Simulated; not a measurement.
Start of a relaxation, 1 VOCl3 a cell, donor, over a bridge Si-C site (SiC, F-43m (No. 216), (1 1 0) face):

```yaml
crystal:
  lattice:
    - [6.15000, 0.00000, 0.00000]
    - [0.00000, 8.69741, 0.00000]
    - [0.00000, 0.00000, 26.44330]
  atoms:
    - { symbol: Si, position: [0.25000, 0.75000, 0.30253] }
    - { symbol: Si, position: [0.25000, 0.25000, 0.30253] }
    - { symbol: Si, position: [0.75000, 0.75000, 0.30253] }
    - { symbol: Si, position: [0.75000, 0.25000, 0.30253] }
    - { symbol: C, position: [0.50000, 0.12500, 0.30253] }
    - { symbol: C, position: [0.50000, 0.62500, 0.30253] }
    - { symbol: C, position: [0.00000, 0.12500, 0.30253] }
    - { symbol: C, position: [0.00000, 0.62500, 0.30253] }
    - { symbol: Si, position: [0.50000, 0.50000, 0.36068] }
    - { symbol: Si, position: [0.50000, 0.00000, 0.36068] }
    - { symbol: Si, position: [0.00000, 0.50000, 0.36068] }
    - { symbol: Si, position: [0.00000, 0.00000, 0.36068] }
    - { symbol: C, position: [0.75000, 0.87500, 0.36068] }
    - { symbol: C, position: [0.75000, 0.37500, 0.36068] }
    - { symbol: C, position: [0.25000, 0.87500, 0.36068] }
    - { symbol: C, position: [0.25000, 0.37500, 0.36068] }
    - { symbol: Si, position: [0.75000, 0.24583, 0.41824] }
    - { symbol: Si, position: [0.75000, 0.74583, 0.41824] }
    - { symbol: Si, position: [0.25000, 0.24583, 0.41824] }
    - { symbol: Si, position: [0.25000, 0.74583, 0.41824] }
    - { symbol: C, position: [0.00000, 0.62178, 0.41945] }
    - { symbol: C, position: [0.00000, 0.12178, 0.41945] }
    - { symbol: C, position: [0.50000, 0.62178, 0.41945] }
    - { symbol: C, position: [0.50000, 0.12178, 0.41945] }
    - { symbol: Si, position: [0.00000, 0.99821, 0.47925] }
    - { symbol: Si, position: [0.00000, 0.49821, 0.47925] }
    - { symbol: Si, position: [0.50000, 0.99821, 0.47925] }
    - { symbol: Si, position: [0.50000, 0.49821, 0.47925] }
    - { symbol: C, position: [0.25000, 0.37546, 0.47742] }
    - { symbol: C, position: [0.25000, 0.87546, 0.47742] }
    - { symbol: C, position: [0.75000, 0.37546, 0.47742] }
    - { symbol: C, position: [0.75000, 0.87546, 0.47742] }
    - { symbol: Si, position: [0.25000, 0.72278, 0.52615] }
    - { symbol: Si, position: [0.25000, 0.22278, 0.52615] }
    - { symbol: Si, position: [0.75000, 0.72278, 0.52615] }
    - { symbol: Si, position: [0.75000, 0.22278, 0.52615] }
    - { symbol: C, position: [0.50000, 0.12469, 0.53603] }
    - { symbol: C, position: [0.50000, 0.62469, 0.53603] }
    - { symbol: C, position: [0.00000, 0.12469, 0.53603] }
    - { symbol: C, position: [0.00000, 0.62469, 0.53603] }
    - { symbol: V, position: [0.62500, 0.17373, 0.68805] }
    - { symbol: O, position: [0.62500, 0.17373, 0.62830] }
    - { symbol: Cl, position: [0.38473, 0.33170, 0.71502] }
    - { symbol: Cl, position: [0.93858, 0.24188, 0.71502] }
    - { symbol: Cl, position: [0.55167, 0.94762, 0.71502] }
```

All numbers below come from DFT PBE+D3(BJ), scalar-relativistic, plane waves, PAW. Settings: cutoff 420 eV, Γ-centred mesh 3×2×1 on the computed 45-atom cell, Gaussian smearing of 0.05 eV; no spin polarisation. The cell repeats along c with a dipole correction in the vacuum.

Atoms 1, 2, 3, 4, 5, 6, 7, 8, 9, 10, 11, 12, 13, 14, 15, 16 (counted from 1) are held. The cell is fixed. Force threshold 0.04 eV/Å.

Q: Where does it end?

A: The energy falls by 4.048 eV in 53 steps, to:

```
CELL_PARAMETERS angstrom
6.15000 0.00000 0.00000
0.00000 8.69741 0.00000
0.00000 0.00000 26.44330
ATOMIC_POSITIONS crystal
Si 0.25000 0.75000 0.30253
Si 0.25000 0.25000 0.30253
Si 0.75000 0.75000 0.30253
Si 0.75000 0.25000 0.30253
C 0.50000 0.12500 0.30253
C 0.50000 0.62500 0.30253
C 0.00000 0.12500 0.30253
C 0.00000 0.62500 0.30253
Si 0.50000 0.50000 0.36068
Si 0.50000 0.00000 0.36068
Si 0.00000 0.50000 0.36068
Si 0.00000 0.00000 0.36068
C 0.75000 0.87500 0.36068
C 0.75000 0.37500 0.36068
C 0.25000 0.87500 0.36068
C 0.25000 0.37500 0.36068
Si 0.74989 0.24659 0.41894
Si 0.74885 0.74710 0.41872
Si 0.25091 0.24740 0.41916
Si 0.25044 0.74540 0.41811
C 0.99911 0.62347 0.41936
C 0.00144 0.12356 0.41877
C 0.50006 0.62260 0.41910
C 0.49976 0.12264 0.41895
Si 0.99959 0.99906 0.47822
Si 0.99918 0.49441 0.47681
Si 0.49899 0.99937 0.47890
Si 0.50179 0.49786 0.47838
C 0.25093 0.37571 0.47761
C 0.24895 0.87267 0.47718
C 0.74943 0.37365 0.47697
C 0.75087 0.87670 0.47621
Si 0.25864 0.72240 0.52648
Si 0.24669 0.23404 0.53241
Si 0.74844 0.74767 0.53187
Si 0.74618 0.23454 0.53304
C 0.49574 0.12646 0.53350
C 0.51072 0.62590 0.53530
C 0.99707 0.12768 0.53200
C 0.99818 0.62360 0.53548
V 0.88888 0.51628 0.59860
O 0.75167 0.35256 0.58582
Cl 0.77405 0.84856 0.60393
Cl 0.22642 0.37963 0.60226
Cl 0.91575 0.56176 0.67938
```

The end is the local minimum or symmetric point that this start leads to. The slab is only 6.1 Å thick, so the energy isn't converged with thickness.

Spin polarisation was left out, and a magnetic state may lie lower.

Cost: 1 run of about 59 core-minutes, on Intel Xeon 6975P-C (Granite Rapids) (shared hosts).